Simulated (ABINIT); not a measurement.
The system is LuSb.

```
CELL_PARAMETERS angstrom
0.00000 3.03933 3.03933
3.03933 0.00000 3.03933
3.03933 3.03933 0.00000
ATOMIC_POSITIONS crystal
Lu 0.00000 0.00000 0.00000
Sb 0.50000 0.50000 0.50000
```

The cell is a database's computed one.

| Quantity | Value |
| --- | --- |
| Program | ABINIT 10.8.3 (patched build) |
| Task | relaxation of cell and atoms |
| Functional | PBEsol |
| Potentials or basis | PseudoDojo NC SR PBEsol v0.4.1 standard |
| Cutoff | 1361 eV |
| k mesh | 6 × 6 × 6 |
| Occupations | fermi-dirac, width 0.05 eV |
| Spin | no spin polarisation |

At the start: pressure -2.5 GPa; volume 28.08 Å³/atom.

Task: How do energy, volume and symmetry change on relaxing?

Result: Over 4 steps the energy falls by 9.2 meV/atom and the volume is 26.94 Å³/atom (-4.0 %); space group Fm-3m (No. 225, to 0.05 Å).

The path:
```tsv
step	energy change (eV)	largest force (eV/Å)	pressure (GPa)	volume (Å³)
1	0.0000	0.0000	-2.51	56.15
2	-0.0062	0.0000	-2.08	55.72
3	-0.0184	0.0000	0.10	53.79
4	-0.0185	0.0000	0.00	53.88
```

Final structure:
```
Lu Sb
1.0
     0.00000    2.99776    2.99776
     2.99776    0.00000    2.99776
     2.99776    2.99776    0.00000
Lu Sb
1 1
Cartesian
  0.0000 0.0000 0.0000
  2.9978 2.9978 2.9978
```

Timing: the PBEsol cell relaxation behind this (2 atoms in its input) needed 16 min on one thread of AMD EPYC 7R43 (Zen 3). Launch command: `abinit run.abi > log 2>&1`. The host was shared with other jobs, which can slow a run.
